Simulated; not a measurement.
Crystal: B2Ru.

```
Ru B
1.0
     2.86500    0.00000    0.00000
     0.00000    4.64500    0.00000
     0.00000    0.00000    4.04500
Ru B
2 4
Cartesian
  1.4325 2.3225 0.6100
  0.0000 0.0000 3.4350
  1.4325 3.2097 2.5848
  1.4325 1.4353 2.5848
  0.0000 0.8872 1.4602
  0.0000 3.7578 1.4602
```

Base run:

```yaml
Program: an electronic-structure code
Functional: r2SCAN
Potentials_or_basis: built-in PAW
Cutoff: "500 eV (not typed: the program's choice for these potentials)"
k_mesh: 9 × 6 × 7
Occupations: fermi-dirac, width 0.05 eV
Spin: no spin polarisation
```

Its results: band gap on the k mesh none (metal or under the smearing width); pressure -1.0 GPa; largest force 0.480 eV/Å.

The run is repeated on the same cell with these changes: functional from r2SCAN to LDA; cutoff from 500 eV (not typed: the program's choice for these potentials) to 420 eV (not typed: the program's choice for these potentials). What comes out?

Band gap on the k mesh none (metal or under the smearing width); pressure -10.5 GPa; largest force 0.460 eV/Å.

Caveats: the PAW data sets come from PBE, with cores solved anew for the run's functional, which leaves a small shift of forces and pressure.

Wall time of the runs with 6 atoms in the input: LDA band structure, 9.1 s; r2SCAN band structure, 15 s. They ran on 2 threads of Arm Neoverse V2. Each time covers all that its run computed. The hosts were shared, and the program was a development build.
